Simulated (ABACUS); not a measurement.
Crystal: BaO2.

```
Ba O
1.0
    -1.90080    1.90080    3.38930
     1.90080   -1.90080    3.38930
     1.90080    1.90080   -3.38930
Ba O
1 2
Direct
  0.00000 0.00000 0.00000
  0.60930 0.60930 0.00000
  0.39070 0.39070 0.00000
```

| Property | Result |
| --- | --- |
| Program | ABACUS 3.10.1 |
| Task | single point |
| Functional | PBE |
| Potentials or basis | PseudoDojo NC SR 0.4.1 PBE standard |
| Cutoff | 1143 eV |
| Density cutoff | 4572 eV |
| Basis | plane waves |
| k mesh | 10 × 10 × 10 |
| Occupations | fermi-dirac, width 0.05 eV |
| Spin | no spin polarisation |

On this cell: pressure 3.7 GPa; largest force 0.089 eV/Å; band gap on the k mesh 2.21 eV, direct.

The same run follows on a disturbed copy (atoms moved at random, drawn with an rms of 0.05 Å):

```
CELL_PARAMETERS angstrom
-1.90080 1.90080 3.38930
1.90080 -1.90080 3.38930
1.90080 1.90080 -3.38930
ATOMIC_POSITIONS crystal
Ba 0.01543 0.00046 0.01551
O 0.62127 0.61583 0.00499
O 0.40113 0.39924 0.01494
```

What does the disturbed cell give?

The energy moves by +4.0 meV/atom; pressure 2.9 GPa; largest force 0.673 eV/Å; band gap on the k mesh 2.35 eV, direct.

Forces in eV/Å, atoms in the order of the input:
```
Ba   0.031 -0.082  0.098
O    0.016  0.052 -0.671
O   -0.047  0.030  0.573
```

Stress tensor (GPa, compression positive):
```
 3.39 -0.02  0.16
-0.02  3.38  0.07
 0.16  0.07  1.98
```

Caveats: this release of the barium file is off; spin-orbit coupling is left out, which moves the levels of the heavy elements.

A k mesh can miss the band edges.

Timing: of two timed runs behind this (PBE single point; inputs of 3 atoms), the shorter took 30 s of wall time and the longer 2.5 min, on 4 MPI ranks of Intel Xeon Platinum 8488C (Sapphire Rapids). Launch command: `OMP_NUM_THREADS=1 mpirun -np 4 abacus > log`. The hosts were shared with other jobs.
